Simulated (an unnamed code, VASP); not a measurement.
This is a calculation of GeS for the unnamed code.

input.yaml

```yaml
crystal:
  lattice:
    - [1.946928062, -5.5656147708, 0.0]
    - [1.946928062, 5.5656147708, 0.0]
    - [0.0, 0.0, 3.8873259633]
  atoms:
    - { symbol: Ge, position: [0.13830015, 0.86169985, 0.25] }
    - { symbol: Ge, position: [0.86169985, 0.13830015, 0.75] }
    - { symbol: S, position: [0.35090328, 0.64909672, 0.25] }
    - { symbol: S, position: [0.64909672, 0.35090328, 0.75] }
hamiltonian:
  xc: pbe
  pseudopotentials: { kind: paw }
kpoints:
  mp_grid: { grid: [7, 7, 7] }
scf:
  occupations: { method: fermi_dirac, width: 0.05 }
output:
  forces: true
  stress: true
  eigenvalues: true
```

Potentials or basis: unnamed-code PAW.

The run is started by

```sh
$ dft run input.yaml --threads 2 --pin off --max-ram 5120MiB --backend cpu --events-out ev --progress --plain --runs-dir out
```

Question: Translate it to VASP 6.6.1. Potentials there: VASP PAW PBE potentials, release 64 (Ge_d, S).

Answer: As run (the cutoff follows the program's own potentials):

Contents of INCAR:

```
ALGO     = Normal         # electronic algorithm
EDIFF    = 1E-7           # SCF threshold, eV
ENCUT    = 520            # plane-wave cutoff, eV
GGA      = PE             # functional
ISIF     = 2              # what is computed and relaxed
ISMEAR   = -1             # smearing method
LASPH    = T              # aspherical terms in the spheres
LCHARG   = F              # write CHGCAR
LREAL    = F              # projectors in reciprocal space
LWAVE    = F              # write WAVECAR
NBANDS   = 28             # bands
NELM     = 100            # most SCF steps
PREC     = Accurate       # precision mode
SIGMA    = 0.05           # smearing width, eV
```

The input KPOINTS:

```
k-points
0
Gamma
  7 7 7
```

POSCAR

```
GeS
1.0
    1.9469280620     -5.5656147708      0.0000000000
    1.9469280620      5.5656147708      0.0000000000
    0.0000000000      0.0000000000      3.8873259633
Ge S
2 2
Direct
    0.1383001500      0.8616998500      0.2500000000
    0.8616998500      0.1383001500      0.7500000000
    0.3509032800      0.6490967200      0.2500000000
    0.6490967200      0.3509032800      0.7500000000
```

Potentials or basis: VASP PAW PBE potentials, release 64 (Ge_d, S).

Command:

```sh
$ cat potpaw_PBE.64/Ge_d/POTCAR potpaw_PBE.64/S/POTCAR > POTCAR
$ mpirun -np 1 vasp_std > vasp.out
```

Both were run:

|  | VASP | unnamed code | unnamed code less VASP |
| --- | --- | --- | --- |
| gap on the k mesh at the Fermi level (eV) | 0.86 | 0.86 | +0.005 |
| least direct gap on the mesh (eV) | 1.41 | 1.41 | +0.002 |
| pressure (GPa) | 0.2 | 0.3 | +0.06 |
| largest component of the traceless stress (GPa) | 0.62 | 0.69 | +0.066 |
| rms of the force components (eV/Å) | 0.054 | 0.057 | +0.0027 |

Atom by atom the forces differ by 0.005 eV/Å (rms over components).

Caveats: an odd mesh through Γ misses points on the zone boundary, where band edges often lie (VASP); odd divisions of the mesh miss points on the zone boundary, where band edges often lie, so the gap on the mesh can be too wide (unnamed code).

Time and hardware:

- unnamed code: 3 s of wall time on 2 threads of an Arm Neoverse V2, started by `dft run input.yaml --threads 2 --pin off --max-ram 5120MiB --backend cpu --events-out ev --progress --plain --runs-dir out`.

Each time is that of a single run on a host shared with other jobs, which can slow it. A run may also have computed things that aren't shown. The unnamed code was a development build.
